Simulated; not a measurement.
# ZnS with a defect (Zn vacancy): a single-point run

The task is a single point on ZnS with a defect (Zn vacancy) that gives the gradients at the nuclei.

The COD entry's cell or inner coordinates are ideal or old and differ from later refinements, so a difference from it is no clean test against experiment.

Program: an electronic-structure code. Level of theory: Kohn-Sham DFT, with the functional, basis and potentials that each input names (as first typed). These are calculated values, not measurements.

## (1) The system as given

It takes space group P3m1 (No. 156, trigonal). The conventional cell has a = 7.624 Å, b = 7.624 Å, c = 18.690 Å, α = 90.00°, β = 90.00°, γ = 120.00°. Zn (site symmetry m) is surrounded by 4 S at 2.33 to 2.34 Å. Around Zn (site symmetry 3m) lie 4 S at 2.33 to 2.34 Å. Only part of the 23 independent sites is listed.

The input asks for a charge of -2 e on the cell.

Coordinates:

```cif
data_structure
_symmetry_space_group_name_H-M 'P3m1'
_symmetry_Int_Tables_number 156
_cell_length_a 7.6240
_cell_length_b 7.6240
_cell_length_c 18.6900
_cell_angle_alpha 90.000
_cell_angle_beta 90.000
_cell_angle_gamma 120.000
_cell_volume 940.82
loop_
_atom_site_label
_atom_site_type_symbol
_atom_site_symmetry_multiplicity
_atom_site_Wyckoff_symbol
_atom_site_fract_x
_atom_site_fract_y
_atom_site_fract_z
_atom_site_occupancy
Zn1 Zn 3 d 0.83333 0.66667 0.00000 1
Zn2 Zn 1 b 0.33333 0.66667 0.00000 1
Zn3 Zn 3 d 0.83333 0.66667 0.50000 1
Zn4 Zn 1 b 0.33333 0.66667 0.50000 1
Zn5 Zn 3 d 0.00000 0.50000 0.16667 1
Zn6 Zn 3 d 0.16667 0.83333 0.66667 1
Zn7 Zn 1 c 0.66667 0.33333 0.66667 1
Zn8 Zn 3 d 0.16667 0.83333 0.33333 1
Zn9 Zn 1 c 0.66667 0.33333 0.33333 1
Zn10 Zn 1 a 0.00000 0.00000 0.83333 1
Zn11 Zn 3 d 0.00000 0.50000 0.83333 1
S1 S 3 d 0.83333 0.66667 0.12500 1
S2 S 1 b 0.33333 0.66667 0.12500 1
S3 S 3 d 0.83333 0.66667 0.62500 1
S4 S 1 b 0.33333 0.66667 0.62500 1
S5 S 1 a 0.00000 0.00000 0.29167 1
S6 S 3 d 0.00000 0.50000 0.29167 1
S7 S 3 d 0.16667 0.83333 0.79167 1
S8 S 1 c 0.66667 0.33333 0.79167 1
S9 S 3 d 0.16667 0.83333 0.45833 1
S10 S 1 c 0.66667 0.33333 0.45833 1
S11 S 1 a 0.00000 0.00000 0.95833 1
S12 S 3 d 0.00000 0.50000 0.95833 1
```

## (2) Running it

input.yaml

```yaml
crystal:
  lattice:
    - [7.624, 0.0, 0.0]
    - [-3.812, 6.6025776784, 0.0]
    - [0.0, 0.0, 18.68999]
  atoms:
    - { symbol: Zn, position: [0.0, 0.0, 0.0] }
    - { symbol: Zn, position: [0.0, 0.5, 0.0] }
    - { symbol: Zn, position: [0.5, 0.0, 0.0] }
    - { symbol: Zn, position: [0.5, 0.5, 0.0] }
    - { symbol: Zn, position: [0.0, 0.0, 0.5] }
    - { symbol: Zn, position: [0.0, 0.5, 0.5] }
    - { symbol: Zn, position: [0.5, 0.0, 0.5] }
    - { symbol: Zn, position: [0.5, 0.5, 0.5] }
    - { symbol: Zn, position: [0.1666666666, 0.8333333334, 0.16667] }
    - { symbol: Zn, position: [0.6666666666, 0.3333333334, 0.16667] }
    - { symbol: Zn, position: [0.6666666666, 0.8333333334, 0.16667] }
    - { symbol: Zn, position: [0.3333333334, 0.1666666666, 0.66667] }
    - { symbol: Zn, position: [0.3333333334, 0.6666666666, 0.66667] }
    - { symbol: Zn, position: [0.8333333334, 0.1666666666, 0.66667] }
    - { symbol: Zn, position: [0.8333333334, 0.6666666666, 0.66667] }
    - { symbol: Zn, position: [0.3333333334, 0.1666666666, 0.33333] }
    - { symbol: Zn, position: [0.3333333334, 0.6666666666, 0.33333] }
    - { symbol: Zn, position: [0.8333333334, 0.1666666666, 0.33333] }
    - { symbol: Zn, position: [0.8333333334, 0.6666666666, 0.33333] }
    - { symbol: Zn, position: [0.1666666666, 0.3333333334, 0.83333] }
    - { symbol: Zn, position: [0.1666666666, 0.8333333334, 0.83333] }
    - { symbol: Zn, position: [0.6666666666, 0.3333333334, 0.83333] }
    - { symbol: Zn, position: [0.6666666666, 0.8333333334, 0.83333] }
    - { symbol: S, position: [0.0, 0.0, 0.125] }
    - { symbol: S, position: [0.0, 0.5, 0.125] }
    - { symbol: S, position: [0.5, 0.0, 0.125] }
    - { symbol: S, position: [0.5, 0.5, 0.125] }
    - { symbol: S, position: [0.0, 0.0, 0.625] }
    - { symbol: S, position: [0.0, 0.5, 0.625] }
    - { symbol: S, position: [0.5, 0.0, 0.625] }
    - { symbol: S, position: [0.5, 0.5, 0.625] }
    - { symbol: S, position: [0.1666666666, 0.3333333334, 0.29167] }
    - { symbol: S, position: [0.1666666666, 0.8333333334, 0.29167] }
    - { symbol: S, position: [0.6666666666, 0.3333333334, 0.29167] }
    - { symbol: S, position: [0.6666666666, 0.8333333334, 0.29167] }
    - { symbol: S, position: [0.3333333334, 0.1666666666, 0.79167] }
    - { symbol: S, position: [0.3333333334, 0.6666666666, 0.79167] }
    - { symbol: S, position: [0.8333333334, 0.1666666666, 0.79167] }
    - { symbol: S, position: [0.8333333334, 0.6666666666, 0.79167] }
    - { symbol: S, position: [0.3333333334, 0.1666666666, 0.45833] }
    - { symbol: S, position: [0.3333333334, 0.6666666666, 0.45833] }
    - { symbol: S, position: [0.8333333334, 0.1666666666, 0.45833] }
    - { symbol: S, position: [0.8333333334, 0.6666666666, 0.45833] }
    - { symbol: S, position: [0.1666666666, 0.3333333334, 0.95833] }
    - { symbol: S, position: [0.1666666666, 0.8333333334, 0.95833] }
    - { symbol: S, position: [0.6666666666, 0.3333333334, 0.95833] }
    - { symbol: S, position: [0.6666666666, 0.8333333334, 0.95833] }
total_charge: -2
kpoints:
  mp_grid: { grid: [3, 3, 1] }
scf:
  occupations: { method: fermi_dirac, width: 0.01 }
  max_iter: 75
hamiltonian:
  xc: pbe
  pseudopotentials: { kind: paw }
  hubbard: { sites: [{ species: Zn, l: p, u_eff: 40.0 }] }
output:
  forces: true
  stress: true
  populations: true
  efg:
    quadrupole_moments_barn: { Zn: 0.122, S: -0.0694 }
    contact_densities: true
```

Launch:

```
> dft run input.yaml --threads 1 --pin off --max-ram 3072MiB --backend cpu --events-out ev --progress --plain --runs-dir out
```

Standard output (excerpt; [...] marks lines left out):

```text
Warning: RAYON_NUM_THREADS=1 ignored (pool sized by the plan → 1); use --threads N
Zn: projections on atomic orbitals take those of the free atom [Ar] 3d10 4s2, of charge +0.00 (hamiltonian.pseudopotentials.projection_atoms); the dataset's partial waves leave at most 6.8e-7 of an orbital's norm unspanned inside its sphere
Zn: the file doesn't list 4p, so it is added from the neutral free atom; the dataset's partial waves leave at most 1.1e-4 of an orbital's norm unspanned inside its sphere
S: projections on atomic orbitals take those of the free atom [Ne] 3s2 3p4, of charge +0.00 (hamiltonian.pseudopotentials.projection_atoms); the dataset's partial waves leave at most 1.6e-7 of an orbital's norm unspanned inside its sphere
[...]
Pseudopotentials: kind: paw
Pseudopotential: Zn, paw, valence charge 12, recommended cutoff 420 eV (normal), Zn.paw
Pseudopotential: S, paw, valence charge 6, recommended cutoff 420 eV (normal), S.paw
Functional definition: PBE
[...]
Crystal: 47 atoms, lattice volume = 940.818 Å³
Basis set: ecut = 420 eV, 18453 PW (Γ), exchange–correlation on 108×108×250 points (8 copies of the dense FFT grid, shifted against one another)
Bands: 258, of which v1, the nominal top of the filled ones, is band 211 counted from 1 (210 counted from 0)
Symmetry: 6 space group operations
Space group: P3m1 (ITA 156), of the structure as read, at distance tolerance 9.8e-5 Å
k-points: 3 of 9 (time reversal used)
[...]
            electrostatic potential = -1639.152842 V   contact ρ = 19777.556994 e/Å³
[...]
            electrostatic potential = -1639.082515 V   contact ρ = 19777.309494 e/Å³
[...]
            electrostatic potential = -1639.082515 V   contact ρ = 19777.309494 e/Å³
[...]
            electrostatic potential = -1639.082515 V   contact ρ = 19777.309494 e/Å³
--- Band table (eV) ---
[...]
Occupation matrices written to <dir>
--- Löwdin populations: 47 sites ---
  site symbol       q [e]
     0     Zn     11.1768
     1     Zn     11.1768
     2     Zn     11.1656
     3     Zn     11.1768
     4     Zn     11.1715
     5     Zn     11.1715
     6     Zn     11.1734
     7     Zn     11.1715
     8     Zn     11.1707
     9     Zn     11.1707
    10     Zn     11.1707
    11     Zn     11.1768
    12     Zn     11.1768
    13     Zn     11.1768
    14     Zn     11.1770
    15     Zn     11.1833
    16     Zn     11.1833
    17     Zn     11.1833
    18     Zn     11.1762
    19     Zn     11.1843
    20     Zn     11.1799
    21     Zn     11.1799
    22     Zn     11.1799
    23      S      6.7706
    24      S      6.7706
    25      S      6.7646
    26      S      6.7706
    27      S      6.7914
    28      S      6.7914
    29      S      6.7922
    30      S      6.7914
    31      S      6.7824
    32      S      6.7800
    33      S      6.7800
    34      S      6.7800
    35      S      6.7961
    36      S      6.7961
    37      S      6.7961
    38      S      6.7951
    39      S      6.7982
    40      S      6.7982
    41      S      6.7982
    42      S      6.7975
    43      S      6.7759
    44      S      6.7941
    45      S      6.7941
    46      S      6.7941
  spilling = 0.004852 (of n_electrons = 422.000000)
```

It took 7.7 min on 1 thread of Intel Xeon Platinum 8488C (Sapphire Rapids), shared host; peak memory 2.1 GiB.

## (3) A second look at the input

This run ends as converged, with warnings (filled band counts differ across k points). It gives a pressure of 35 GPa, which is large; a structure far from rest gives such values too, whatever the setting.

The suspect setting: hamiltonian.hubbard.sites is [{species: Zn, l: p, u_eff: 40.0}]. The U is far outside the few eV that correlated shells need; it reshapes the shell's occupations.

Run again and compare: delete hamiltonian.hubbard.sites.

## (4) Second run, to compare

Level of this run: DFT, PBE, plane-wave PAW, default files, scalar-relativistic.

Other changes include scf.max_iter.

input.yaml, as its differences from that of step 2:

```diff
@@ -58,3 +58,2 @@
   occupations: { method: fermi_dirac, width: 0.01 }
-  max_iter: 75
 hamiltonian:
@@ -62,3 +61,2 @@
   pseudopotentials: { kind: paw }
-  hubbard: { sites: [{ species: Zn, l: p, u_eff: 40.0 }] }
 output:
```

Launch:

```
> dft run input.yaml --threads 1 --pin off --max-ram 3072MiB --backend cpu --events-out ev --progress --plain --runs-dir out
```

The main lines of its log:

```text
[...]
Basis set: ecut = 420 eV, 18453 PW (Γ), exchange–correlation on 108×108×250 points (8 copies of the dense FFT grid, shifted against one another)
[...]
k-points: 3 of 9 (time reversal used)
[...]
SCF iter   1: F=—  HF=-98011.500716 eV  |F-HF|=—  |Δ(HF+E_count)|=         —  Δρ=2.21e-2  dr2=5.58e0  ethr=1.77e-3  ⟨swp⟩=7.0  Hψ=3449  notcnv=0  defer=35
preconditioner: auto → Resta (q_TF=auto, 2.387 Å⁻¹)  ε∞=6.9  [insulator: Δε(μ)=1.591 eV  Ē_g=10.261 eV  σ=0.010 eV  W_gap=1.00  n_scr=212 (ndim 8)  ℏωp=24.9 eV  f_vac=0.033  D(μ)=0.00/eV (n_scr^D=0)  ε∞_Penn≈6.9]
SCF iter   2: F=—  HF=-98010.243919 eV  |F-HF|=—  |Δ(HF+E_count)|=    1.26e0  Δρ=3.80e-3  dr2=8.20e-1  ethr=1.32e-3  ⟨swp⟩=2.0  Hψ=1475  notcnv=0  defer=118
[...]
SCF iter  11: F=—  HF=-98009.861557 eV  |F-HF|=—  |Δ(HF+E_count)|=   2.15e-7  Δρ=4.49e-6  dr2=1.16e-7  ethr=2.37e-11  ⟨swp⟩=15.0  Hψ=4717  notcnv=0
SCF iter  12: F=-98009.861557 eV  HF=-98009.861557 eV  |F-HF|=2.43e-8  |Δ(HF+E_count)|=   4.45e-8  Δρ=2.00e-6  dr2=3.45e-8  ethr=2.37e-11  ⟨swp⟩=4.3  Hψ=2657  notcnv=0
[...]
SCF converged after 12 iterations
Free energy (F): -98009.861557 eV
[...]
E sigma→0 (E₀):  -98009.861556 eV
[...]
Fermi energy:    7.400594 eV
[...]
  P = ⅓ Tr σ = 1.7410 GPa (17.410 kbar)
[...]
```

Wall time 4.4 min (1 thread of Intel Xeon Platinum 8488C (Sapphire Rapids), shared host); peak memory 1.9 GiB.

Like atoms gathered into sites: 11 of 23, those nearest the defect, the farthest of each element and the two largest gradients.

| site | atoms | distance from the defect (Å) | V_zz (10²¹ V/m²) | η | C_Q (MHz) |
| --- | --- | --- | --- | --- | --- |
| S24 | 24, 25, 27 | 2.33 | -11.41 | 0.34 | 19.1 (³³S) |
| S32 | 32 | 2.34 | -8.03 | 0.00 | 13.5 (³³S) |
| Zn9 | 9, 10, 11 | 3.81 | 3.05 | 0.46 | 8.99 (⁶⁷Zn) |
| Zn16 | 16, 17, 18 | 3.81 | -2.47 | 0.96 | -7.28 (⁶⁷Zn) |
| Zn1 | 1, 2, 4 | 3.81 | -3.08 | 0.22 | -9.09 (⁶⁷Zn) |
| S44 | 44 | 3.89 | 1.73 | 0.00 | -2.91 (³³S) |
| S26 | 26 | 4.47 | 3.28 | 0.00 | -5.51 (³³S) |
| S33 | 33, 34, 35 | 4.47 | 1.21 | 0.40 | -2.04 (³³S) |
| Zn19 | 19 | 5.39 | 1.89 | 0.00 | 5.57 (⁶⁷Zn) |
| S30 | 30 | 9.63 | -0.97 | 0.00 | 1.64 (³³S) |
| Zn15 | 15 | 10.33 | -0.36 | 0.00 | -1.08 (⁶⁷Zn) |

Conventions: |V_zz| ≥ |V_yy| ≥ |V_xx|, η = (V_xx − V_yy)/V_zz, C_Q = eQV_zz/h. Nuclear quadrupole moments: year-2017 set (Pyykkö).

| run | ending | energy change | pressure (GPa) | gap (eV) | force (eV/Å) | cycles | time |
| --- | --- | --- | --- | --- | --- | --- | --- |
| first try | converged | +5.60 eV/atom (U changed: no physical gain or loss) | 34.6 | 0.00 | 1.59 | 13 | 7.7 min |
| second try | converged | 0 | 1.7 | 0.21 | 1.17 | 12 | 4.4 min |

## (5) Results

```
                           quantity                     value
                          first try  converged, 13 SCF cycles
                 fault in the input              unphysical U
                         second try  converged, 12 SCF cycles
energy (zero set by the potentials)            -98009.8616 eV
                           pressure                  1.74 GPa
                    gap on the mesh                   0.21 eV
                      largest force                1.168 eV/Å
               largest V_zz in size  11.41 × 10²¹ V/m² at S24
```

What this shows: Both runs converge, but their results differ; on mending, the pressure goes from 34.6 to 1.7 GPa, a gap of 0.21 eV opens on the mesh, the largest force goes from 1.59 to 1.17 eV/Å. Only the second answers the question as it was meant. The largest force in the second run is 1.168 eV/Å, so the atoms are not at their relaxed places.
